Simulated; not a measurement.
SnS2 (Berndtite-2T):

```
CELL_PARAMETERS angstrom
3.63900 0.00000 0.00000
-1.81950 3.15147 0.00000
0.00000 0.00000 5.86800
ATOMIC_POSITIONS crystal
Sn 0.00000 0.00000 0.00000
S 0.66667 0.33333 0.75000
S 0.33333 0.66667 0.25000
```

```yaml
Program: an electronic-structure code
Task: relaxation of cell and atoms
Functional: B3LYP
Potentials_or_basis: built-in PAW
Cutoff: "420 eV (not typed: the program's choice for these potentials)"
k_mesh: 4 × 4 × 3
Occupations: fermi-dirac, width 0.05 eV
Spin: no spin polarisation
```

At the start: volume 22.43 Å³/atom.

Q: How do energy, volume and symmetry change on relaxing?

A: It ends after 22 steps and the volume is 34.02 Å³/atom (+51.7 %); space group P-3m1 (No. 164, to 0.05 Å).

The path:
| step | energy change (eV) | largest force (eV/Å) | volume (Å³) |
| --- | --- | --- | --- |
| 1 | 0.0000 | 0.0008 | 67.30 |
| 2 | -0.0920 | 0.3633 | 76.41 |
| 3 | -0.1317 | 0.0048 | 76.39 |
| 4 | -0.1435 | 0.0479 | 77.78 |
| 5 | -0.1495 | 0.0387 | 80.11 |
| 6 | -0.1513 | 0.0190 | 82.44 |
| 7 | -0.1513 | 0.0153 | 82.79 |
| 8 | -0.1513 | 0.0003 | 82.75 |
| 9 | -0.1609 | 0.0049 | 82.75 |
| 10 | -0.1627 | 0.0027 | 84.28 |
| 11 | -0.1647 | 0.0331 | 87.72 |
| 12 | -0.1651 | 0.0415 | 90.95 |
| 13 | -0.1651 | 0.0005 | 92.25 |
| 14 | -0.1650 | 0.0031 | 92.64 |
| 15 | -0.1689 | 0.0006 | 92.64 |
| 16 | -0.1694 | 0.0287 | 95.85 |
| 17 | -0.1695 | 0.0322 | 99.58 |
| 18 | -0.1696 | 0.0003 | 99.95 |
| 19 | -0.1688 | 0.0202 | 103.02 |
| 20 | -0.1692 | 0.0036 | 101.78 |
| 21 | -0.1692 | 0.0004 | 102.06 |
| 22 | -0.1722 | 0.0025 | 102.06 |

Final structure:
```
Sn S
1.0
     3.74934    0.00000    0.00000
    -1.87467    3.24702    0.00000
     0.00000    0.00000    8.38312
Sn S
1 2
Cartesian
  0.0000 0.0000 0.0000
  1.8747 1.0823 6.9360
  0.0000 2.1647 1.4471
```

Caveat: the k mesh is coarse (spacing up to 0.50 Å⁻¹), so the values aren't converged, least of all with exact exchange; the volume moved by over 15 %; the plane-wave basis is chosen anew once the cell has moved, so the energies of steps on either side of that aren't comparable; this functional lacks dispersion, which binds the layers, so the pressure and a relaxed spacing across them are unreliable, and here the layers came unbound; the volume moved by +52 % from the deposited cell, more than functionals usually miss; the PAW data sets come from PBE, with cores solved anew for the run's functional, which leaves a small shift of forces and pressure.

Cost: the B3LYP cell relaxation behind this (3 atoms in its input) needed 4.5 min (wall time) on 2 threads of Intel Xeon at 2.6 GHz (Ice Lake), with a peak memory of 1.2 GiB. Launch command: `dft run input.yaml --threads 2 --pin off --max-ram 5632MiB --backend cpu --events-out ev --progress --plain --runs-dir out`. The host was shared with other jobs. The program was a development build.
